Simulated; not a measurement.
## BPO4: input, output and frames of a trajectory

All numbers below come from DFT PBE, scalar-relativistic, plane waves, PAW. Cutoff 420 eV, shifted (0.5, 0.5, 0.5 steps) 2×2×2 k-points, Fermi–Dirac smearing of 0.1 eV. The mesh is coarse. No spin polarisation.

18 atoms, starting at 1.04 times the perfect crystal's volume (space group I-4, the cell as given, not relaxed at this level); Langevin thermostat at 1200 K (friction 0.005 fs⁻¹), fixed cell; 115 steps of 1.5 fs. The run is short and not equilibrated.

Self-consistency was reached.

The run took 88 s on 4 threads of AMD EPYC 9R14 (Zen 4) (shared host), peak memory 0.58 GiB.

Command:
```bash
dft run input.yaml --threads 4 --pin off --max-ram 5120MiB --backend cpu --events-out ev --progress --plain --runs-dir out
```

Input:
```yaml
crystal:
  lattice:
    - [-4.3890065373, 0.0, 0.0]
    - [0.0, 0.0, -6.7273784414]
    - [2.1945032687, -6.583509806, 3.3636892207]
  atoms:
    - { symbol: B, position: [0.5, 0.25, 1.0] }
    - { symbol: B, position: [0.1666666667, 0.9166666667, 0.3333333333] }
    - { symbol: B, position: [0.8333333333, 0.5833333333, 0.6666666667] }
    - { symbol: P, position: [0.6666666667, 0.6666666667, 0.3333333333] }
    - { symbol: P, position: [0.3333333333, 0.3333333333, 0.6666666667] }
    - { symbol: P, position: [0.0, 0.0, 0.0] }
    - { symbol: O, position: [0.442, 0.449, 0.16] }
    - { symbol: O, position: [0.1086666667, 0.1156666667, 0.4933333333] }
    - { symbol: O, position: [0.7753333333, 0.7823333333, 0.8266666667] }
    - { symbol: O, position: [0.786, 0.177, 0.092] }
    - { symbol: O, position: [0.4526666667, 0.8436666667, 0.4253333333] }
    - { symbol: O, position: [0.1193333333, 0.5103333333, 0.7586666667] }
    - { symbol: O, position: [0.2246666667, 0.9556666667, 0.1733333333] }
    - { symbol: O, position: [0.8913333333, 0.6223333333, 0.5066666667] }
    - { symbol: O, position: [0.558, 0.289, 0.84] }
    - { symbol: O, position: [0.8806666667, 0.7516666667, 0.2413333333] }
    - { symbol: O, position: [0.5473333333, 0.4183333333, 0.5746666667] }
    - { symbol: O, position: [0.214, 0.085, 0.908] }
basis:
  ecutwfc: 420
kpoints:
  mp_grid: { grid: [2, 2, 2], shift: [0.5, 0.5, 0.5] }
hamiltonian:
  xc: pbe
scf:
  occupations: { method: fermi_dirac, width: 0.1034 }
  lower_state_search: "off"
  convergence: { dr2_threshold: 1.0e-07 }
output:
  forces: true
  stress: true
md:
  timestep: 1.5
  n_steps: 115
  ensemble: nvt_langevin
  temperature: 1200.0
  initial_velocities: maxwell_boltzmann
  seed: 76283
  friction: 0.005
```

Output (its end):
```
...
SCF converged after 8 iterations
Free energy (F): -9553.346255 eV
Harris-Foulkes:  -9553.346255 eV  (|F-HF|=5.75e-9)
Internal energy: -9553.346255 eV  (E = F + TS)
E sigma→0 (E₀):  -9553.346255 eV
Fermi energy:    6.776064 eV
--- Per-component energies (eV) ---
  E_band       = -441.968777
  E_kinetic    = 2511.672814
  E_local      = -5992.050192  (includes V_loc(G=0)·N_el)
  E_nonlocal   = 701.346573
  E_hartree    = 2119.238223
  E_xc         = -1169.785757
  E_vxc        = -1431.338981  (∫ρ·V_xc dr)
  E_paw        = -3849.476778  (= ΣΔE_a)
  E_vpaw       = -470.112102  (= ΣTr[D̂ρ^β])
  E_aug_tail   = 0.030398  (compensation charges beyond the density's cutoff)
  E_ewald      = -3874.321536
  E_smearing   = -0.000000  (= −TS)
  E_closure    = 0.000000  (closes the sum)
  Σ components = -9553.346255   (vs F -9553.346255, Δ=0.00e0)
--- Forces (eV/Å), atoms counted from 1 ---
  atom   1  B      1.11282700    -1.10346879    -1.75099742
  atom   2  B      1.17870652     1.08873129    -0.46152156
  atom   3  B      0.52630841    -0.37337066    -1.82792089
  atom   4  P     -2.00777400     0.21051679     2.65332698
  atom   5  P     -4.48064832     2.41684311    -0.06041885
  atom   6  P      0.41004024    -0.54800115     2.89100934
  atom   7  O      0.86668707     0.55414629     0.97630905
  atom   8  O      0.48388451     2.64657436     2.52630668
  atom   9  O     -0.78905182    -2.98441152    -1.85942541
  atom  10  O      0.05394644     1.07799514     0.10538745
  atom  11  O      1.72809689    -0.87181766    -1.15900621
  atom  12  O      4.24866960    -1.00149220    -2.47222499
  atom  13  O      0.61433055     0.00131853     0.09222764
  atom  14  O      0.17010710     1.48455668    -0.26856151
  atom  15  O      0.12465246    -2.60953452     1.69518675
  atom  16  O     -3.22493163    -1.35939022    -3.13419999
  atom  17  O      0.59125570     1.49375448     2.58274799
  atom  18  O     -1.60711896    -0.12292850    -0.52819503
  max |Σ_I F_I| component: 3.00e-5 eV/Å
--- Stress (GPa, compression-positive) ---
        4.892659      -2.956662      -0.626074
       -2.956672      -2.003930       3.411912
       -0.626083       3.411916       1.749428
  P = ⅓ Tr σ = 1.5461 GPa (15.461 kbar)
--- MD trajectory: 115 steps, t = 0.0 → 172.5 fs ---
  final state: T = 633.9 K   F+E_penalty+E_count = -9553.34625507 eV   E_kin = 1.474849 eV
```

Frames along the run (Å, eV/Å; dE is the potential energy from the first frame):

```xyz
18
Lattice="-4.389 0.000 0.000 0.000 0.000 -6.727 2.195 -6.584 3.364" Properties=species:S:1:pos:R:3:forces:R:3 pbc="T T T" time_fs=0.00 dE_eV=0.0000 T_K=1133
B     0.000   -6.584    1.682    0.000    0.000   -0.006
B     0.000   -2.195   -5.046    0.000    0.000   -0.006
B    -2.195   -4.389   -1.682    0.000    0.000   -0.006
P    -2.195   -2.195   -3.364    0.000    0.000    0.003
P     0.000   -4.389    0.000    0.000    0.000    0.003
P     0.000    0.000    0.000    0.000    0.000    0.003
O    -1.589   -1.053   -2.482   -0.046   -0.928   -1.015
O     0.606   -3.248    0.881   -0.046   -0.928   -1.015
O    -1.589   -5.442   -2.482   -0.046   -0.928   -1.015
O    -3.248   -0.606   -0.881   -0.933    0.037    1.017
O    -1.053   -2.800   -4.245   -0.933    0.037    1.017
O     1.141   -4.995   -0.881   -0.933    0.037    1.017
O    -0.606   -1.141   -5.846    0.046    0.928   -1.015
O    -2.800   -3.336   -2.482    0.046    0.928   -1.015
O    -0.606   -5.530    0.881    0.046    0.928   -1.015
O    -3.336   -1.589   -4.245    0.933   -0.037    1.017
O    -1.141   -3.783   -0.881    0.933   -0.037    1.017
O     1.053   -5.978    2.482    0.933   -0.037    1.017
18
Lattice="-4.389 0.000 0.000 0.000 0.000 -6.727 2.195 -6.584 3.364" Properties=species:S:1:pos:R:3:forces:R:3 pbc="T T T" time_fs=15.00 dE_eV=1.6503 T_K=454
B    -0.021   -6.580    1.602    0.744   -0.714    1.546
B    -0.112   -2.098   -4.963    1.594   -1.018   -1.911
B    -2.239   -4.379   -1.691    1.361    0.410   -0.449
P    -2.192   -2.213   -3.347   -2.013   -0.262   -1.424
P     0.055   -4.382   -0.103   -1.123    0.190    3.760
P    -0.015    0.059   -0.020    1.031   -3.288    1.064
O    -1.543   -1.094   -2.569    0.084    1.252    1.100
O     0.628   -3.330    0.815   -0.522    2.861    1.422
O    -1.663   -5.476   -2.442    0.743    1.096   -0.803
O    -3.213   -0.616   -0.753    0.020    0.753   -1.589
O    -1.136   -2.954   -4.211    1.455    1.881   -0.535
O     1.223   -4.934   -0.838   -0.624   -2.261   -0.543
O    -0.669   -1.082   -5.878    0.421   -1.544    1.504
O    -2.872   -3.274   -2.449    0.310   -0.324   -0.213
O    -0.477   -5.501    0.854   -1.222   -0.620   -0.779
O    -3.289   -1.497   -4.254   -1.127   -1.609    0.432
O    -1.134   -3.895   -0.868   -0.322    1.522   -1.085
O     1.042   -6.076    2.514   -0.809    1.675   -1.496
18
Lattice="-4.389 0.000 0.000 0.000 0.000 -6.727 2.195 -6.584 3.364" Properties=species:S:1:pos:R:3:forces:R:3 pbc="T T T" time_fs=31.50 dE_eV=1.6442 T_K=622
B     0.049   -6.702    1.681    0.125    1.154   -0.555
B     0.072   -2.191   -5.186   -3.192    2.890    4.956
B    -2.153   -4.367   -1.748   -0.871   -0.787    1.708
P    -2.273   -2.279   -3.395    2.027    0.561    0.401
P     0.047   -4.411    0.011   -0.119    0.782   -3.146
P    -0.038   -0.060    0.053    1.101    2.954   -2.031
O    -1.509   -1.100   -2.572   -2.038   -1.313    0.122
O     0.541   -3.130    0.827    2.455   -6.285   -4.142
O    -1.627   -5.409   -2.563    0.234   -1.417   -0.430
O    -3.221   -0.580   -0.779   -0.081   -0.889   -0.298
O    -1.153   -2.970   -4.189    0.290    0.969   -0.716
O     1.199   -5.068   -0.848   -0.333    1.730    0.635
O    -0.687   -1.161   -5.845   -0.155    0.248   -0.066
O    -2.913   -3.368   -2.465    0.099    1.353   -0.676
O    -0.501   -5.603    0.725   -1.073   -0.976    2.256
O    -3.376   -1.590   -4.263    0.283   -0.073    0.690
O    -1.117   -3.777   -0.898    1.322   -0.223    0.875
O     1.095   -6.016    2.457   -0.075   -0.680    0.418
18
Lattice="-4.389 0.000 0.000 0.000 0.000 -6.727 2.195 -6.584 3.364" Properties=species:S:1:pos:R:3:forces:R:3 pbc="T T T" time_fs=46.50 dE_eV=1.7554 T_K=693
B     0.094   -6.656    1.637   -0.831   -1.383    0.836
B    -0.158   -2.248   -4.992    4.212    1.644   -2.723
B    -2.185   -4.425   -1.579    0.230    0.472   -2.227
P    -2.241   -2.343   -3.393   -2.165    2.743    0.952
P     0.032   -4.494    0.023   -2.612   -0.891   -2.098
P     0.013   -0.071    0.023    1.081    1.489   -0.590
O    -1.651   -1.198   -2.561    1.272    0.403    0.638
O     0.541   -3.268    0.662    1.089    2.152    3.871
O    -1.548   -5.347   -2.671   -1.274   -1.122    1.789
O    -3.235   -0.662   -0.813    0.979   -0.210   -0.114
O    -1.100   -2.841   -4.273   -1.892   -2.614    1.146
O     1.160   -5.099   -0.830    1.009   -0.212   -0.663
O    -0.690   -1.197   -5.878    0.363    1.116    0.059
O    -2.939   -3.328   -2.491    0.930   -2.444    1.341
O    -0.577   -5.752    0.758   -0.061    2.820   -0.664
O    -3.404   -1.679   -4.191   -0.378   -0.527   -1.213
O    -1.110   -3.738   -0.859   -0.640   -2.579    0.088
O     1.163   -6.007    2.420   -1.311   -0.856   -0.427
18
Lattice="-4.389 0.000 0.000 0.000 0.000 -6.727 2.195 -6.584 3.364" Properties=species:S:1:pos:R:3:forces:R:3 pbc="T T T" time_fs=63.00 dE_eV=1.1778 T_K=955
B     0.015   -6.722    1.657    0.719    2.006    0.107
B    -0.015   -2.266   -5.167   -1.438    0.075    1.015
B    -2.222   -4.452   -1.785    0.825   -3.225    3.454
P    -2.295   -2.323   -3.334    0.905    0.244   -1.974
P    -0.050   -4.556   -0.041    2.863    1.019   -0.138
P     0.117   -0.024   -0.062   -3.440   -1.647   -0.650
O    -1.657   -1.182   -2.466    0.442   -2.057   -1.996
O     0.565   -3.345    0.851   -0.508   -1.886   -1.755
O    -1.582   -5.430   -2.641    1.167    0.314    0.342
O    -3.130   -0.700   -0.838   -1.550   -0.227    1.114
O    -1.192   -2.897   -4.284   -0.287    0.554    0.586
O     1.173   -5.171   -0.878   -2.028    0.607    0.772
O    -0.606   -1.142   -5.945    1.158   -0.459    0.210
O    -2.863   -3.478   -2.415   -1.462    4.182   -2.890
O    -0.682   -5.657    0.786    0.709   -1.665    1.664
O    -3.438   -1.731   -4.231    0.911    0.258    1.504
O    -1.213   -4.004   -0.828    0.363    1.738   -0.918
O     1.108   -6.073    2.443    0.651    0.169   -0.447
18
Lattice="-4.389 0.000 0.000 0.000 0.000 -6.727 2.195 -6.584 3.364" Properties=species:S:1:pos:R:3:forces:R:3 pbc="T T T" time_fs=78.00 dE_eV=1.5720 T_K=792
B    -0.002   -6.677    1.660    0.176   -1.616   -0.659
B    -0.029   -2.246   -5.184   -0.422   -1.428    2.175
B    -2.234   -4.683   -1.718   -0.586    2.655   -0.394
P    -2.314   -2.314   -3.371    1.600    0.361    0.754
P    -0.037   -4.578   -0.063   -2.748    0.067    2.410
P     0.032   -0.047   -0.142    1.919   -1.420    1.749
O    -1.532   -1.191   -2.542   -1.817    0.169   -0.088
O     0.521   -3.512    0.929   -0.414    1.270   -1.279
O    -1.528   -5.545   -2.585   -0.860   -0.214   -0.595
O    -3.148   -0.770   -0.764    0.570    0.821   -1.469
O    -1.329   -2.938   -4.319    3.139    0.430   -2.039
O     1.075   -5.228   -0.860    0.549   -0.542   -1.135
O    -0.498   -1.147   -5.949   -1.503   -1.350    0.320
O    -2.906   -3.424   -2.525   -0.257   -2.274    1.917
O    -0.722   -5.671    0.923    1.124    0.498   -1.445
O    -3.446   -1.732   -4.192   -1.977    1.089   -1.156
O    -1.267   -4.054   -0.888    2.208    0.671    1.508
O     1.118   -6.063    2.396   -0.702    0.812   -0.574
18
Lattice="-4.389 0.000 0.000 0.000 0.000 -6.727 2.195 -6.584 3.364" Properties=species:S:1:pos:R:3:forces:R:3 pbc="T T T" time_fs=94.50 dE_eV=1.7099 T_K=731
B     0.029   -6.800    1.595   -0.201    0.698    0.682
B    -0.127   -2.393   -5.035    3.064    2.411   -2.791
B    -2.251   -4.530   -1.666   -0.167   -1.473   -0.619
P    -2.294   -2.343   -3.436   -1.696   -0.887   -0.940
P    -0.121   -4.649    0.061    2.574    2.504   -3.830
P    -0.010   -0.152   -0.120    1.615    1.203    1.016
O    -1.559   -1.204   -2.717   -0.267    0.574    1.391
O     0.451   -3.486    0.877    1.362    0.827    0.389
O    -1.549   -5.615   -2.556   -1.311    0.290   -0.470
O    -3.159   -0.826   -0.897   -1.060    0.204    0.438
O    -1.221   -2.890   -4.498   -5.227   -1.630    4.172
O     1.037   -5.267   -0.897   -0.351    1.372    1.206
O    -0.603   -1.231   -5.941   -0.378   -0.233   -0.995
O    -2.951   -3.520   -2.524    1.911    1.629   -1.181
O    -0.687   -5.689    0.948   -1.307   -1.965    0.015
O    -3.530   -1.636   -4.175    1.420   -2.321    0.531
O    -1.161   -3.934   -0.872   -1.201   -0.800    0.055
O     1.096   -6.009    2.314    1.220   -2.403    0.930
18
Lattice="-4.389 0.000 0.000 0.000 0.000 -6.727 2.195 -6.584 3.364" Properties=species:S:1:pos:R:3:forces:R:3 pbc="T T T" time_fs=109.50 dE_eV=1.7855 T_K=740
B     0.041   -6.847    1.657   -0.175    0.528   -1.619
B    -0.028   -2.325   -5.142   -2.383   -0.995    0.315
B    -2.181   -4.538   -1.757   -1.271    0.845    0.908
P    -2.340   -2.408   -3.502    1.737    2.315    3.137
P    -0.023   -4.609    0.047   -5.465    0.856    0.370
P     0.039   -0.238   -0.035   -1.842   -0.342   -2.018
O    -1.646   -1.207   -2.726   -0.396   -0.939    0.352
O     0.517   -3.404    0.848    0.591   -0.804   -0.080
O    -1.739   -5.669   -2.536    1.546    0.855    1.076
O    -3.267   -0.851   -0.933    1.534   -0.464    1.241
O    -1.368   -3.063   -4.380    4.119   -0.195   -2.691
O     0.983   -5.168   -0.849    3.370   -0.801   -2.524
O    -0.718   -1.366   -6.007    1.048    0.239    0.613
O    -2.840   -3.467   -2.568   -1.183   -2.274    1.855
O    -0.739   -5.784    0.869    1.698    2.151   -0.491
O    -3.492   -1.768   -4.218   -2.638    1.092   -1.488
O    -1.255   -3.887   -0.887    1.838   -1.751    1.307
O     1.206   -6.216    2.343   -2.128   -0.316   -0.265
18
Lattice="-4.389 0.000 0.000 0.000 0.000 -6.727 2.195 -6.584 3.364" Properties=species:S:1:pos:R:3:forces:R:3 pbc="T T T" time_fs=126.00 dE_eV=2.1013 T_K=643
B    -0.018   -6.822    1.534   -0.653    0.131    1.334
B    -0.261   -2.544   -5.118    3.801    2.202   -2.126
B    -2.291   -4.533   -1.635    1.532   -0.809   -1.796
P    -2.313   -2.418   -3.461   -2.358   -2.121   -2.558
P    -0.091   -4.512   -0.048    4.909   -3.346    1.137
P     0.012   -0.315   -0.028   -1.347    0.618   -1.137
O    -1.703   -1.239   -2.741    0.486   -0.630   -0.806
O     0.610   -3.428    0.775   -1.057   -0.892   -0.224
O    -1.743   -5.694   -2.515    0.785   -0.585   -0.675
O    -3.219   -0.934   -0.872   -0.462    0.999   -0.375
O    -1.174   -3.201   -4.377   -3.666    0.467    2.696
O     1.109   -5.111   -0.947   -4.408   -1.147    3.090
O    -0.720   -1.453   -6.018   -0.541   -0.470    0.902
O    -2.843   -3.554   -2.495    0.110    2.697   -2.035
O    -0.620   -5.705    0.780   -0.032   -0.639    0.540
O    -3.553   -1.878   -4.403    3.370    0.012    3.876
O    -1.245   -3.983   -0.756   -2.577    1.743   -2.861
O     1.045   -6.444    2.358    2.108    1.770    1.019
18
Lattice="-4.389 0.000 0.000 0.000 0.000 -6.727 2.195 -6.584 3.364" Properties=species:S:1:pos:R:3:forces:R:3 pbc="T T T" time_fs=141.00 dE_eV=1.5828 T_K=882
B    -0.085   -6.853    1.561    0.797   -0.335   -1.076
B    -0.066   -2.495   -5.221   -0.930    0.148    2.182
B    -2.272   -4.633   -1.722   -0.568   -0.094   -0.875
P    -2.355   -2.528   -3.524    3.355    0.206    3.803
P    -0.054   -4.552   -0.110   -3.658   -0.989    0.637
P    -0.087   -0.339   -0.087    1.596   -0.044    2.044
O    -1.716   -1.299   -2.821   -0.544    1.613    2.326
O     0.596   -3.481    0.724    0.178    1.646    0.794
O    -1.648   -5.788   -2.540   -1.344    0.600    0.428
O    -3.220   -0.864   -0.835   -0.925   -0.436   -0.818
O    -1.204   -3.166   -4.223    2.872   -0.846   -2.916
O     1.027   -5.193   -0.878    2.369   -1.293   -2.743
O    -0.797   -1.508   -5.978    1.540    0.974   -0.466
O    -2.921   -3.542   -2.524   -0.327   -1.499    0.372
O    -0.560   -5.645    0.840   -1.239   -1.223    0.650
O    -3.417   -1.935   -4.308   -4.903    1.552   -3.673
O    -1.324   -3.938   -0.872    2.350   -1.063    0.584
O     1.029   -6.380    2.408   -0.619    1.081   -1.255
18
Lattice="-4.389 0.000 0.000 0.000 0.000 -6.727 2.195 -6.584 3.364" Properties=species:S:1:pos:R:3:forces:R:3 pbc="T T T" time_fs=157.50 dE_eV=1.7157 T_K=949
B    -0.072   -6.882    1.587   -1.278    1.657    1.440
B    -0.015   -2.435   -5.198   -1.037   -1.446    0.582
B    -2.346   -4.765   -1.840    0.157    0.564    0.972
P    -2.251   -2.589   -3.447   -1.474    2.179   -1.512
P    -0.149   -4.676   -0.087    2.950   -0.014    0.284
P    -0.141   -0.329   -0.075    1.386    1.102   -3.233
O    -1.819   -1.258   -2.682    1.193   -2.344   -1.098
O     0.527   -3.449    0.701    0.188   -2.532   -1.879
O    -1.720   -5.833   -2.577    0.922    1.798    0.654
O    -3.307   -0.898   -0.895   -0.649   -0.043    0.262
O    -1.036   -3.185   -4.274   -2.758    0.996    1.305
O     1.085   -5.412   -1.015   -3.295    1.217    2.882
O    -0.716   -1.460   -5.999   -1.356   -0.418    0.461
O    -3.037   -3.637   -2.573    2.111   -0.105   -0.540
O    -0.712   -5.671    0.978    0.135    0.258   -2.155
O    -3.477   -1.895   -4.328    3.365    0.015    1.587
O    -1.215   -4.077   -0.999   -0.919   -0.396   -0.631
O     1.008   -6.147    2.381    0.357   -2.487    0.618
18
Lattice="-4.389 0.000 0.000 0.000 0.000 -6.727 2.195 -6.584 3.364" Properties=species:S:1:pos:R:3:forces:R:3 pbc="T T T" time_fs=172.50 dE_eV=1.9078 T_K=634
B    -0.218   -6.785    1.681    1.113   -1.103   -1.751
B    -0.141   -2.528   -5.169    1.179    1.089   -0.462
B    -2.389   -4.758   -1.701    0.526   -0.373   -1.828
P    -2.249   -2.520   -3.423   -2.008    0.211    2.653
P    -0.109   -4.788   -0.111   -4.481    2.417   -0.060
P    -0.139   -0.265   -0.132    0.410   -0.548    2.891
O    -1.782   -1.324   -2.571    0.867    0.554    0.976
O     0.462   -3.568    0.561    0.484    2.647    2.526
O    -1.719   -5.712   -2.593   -0.789   -2.984   -1.859
O    -3.380   -0.946   -0.921    0.054    1.078    0.105
O    -1.119   -3.080   -4.257    1.728   -0.872   -1.159
O     0.905   -5.479   -0.899    4.249   -1.001   -2.472
O    -0.754   -1.429   -5.983    0.614    0.001    0.092
O    -2.933   -3.720   -2.606    0.170    1.485   -0.269
O    -0.843   -5.663    0.884    0.125   -2.610    1.695
O    -3.323   -1.822   -4.229   -3.225   -1.359   -3.134
O    -1.225   -4.274   -1.092    0.591    1.494    2.583
O     0.974   -6.201    2.380   -1.607   -0.123   -0.528
```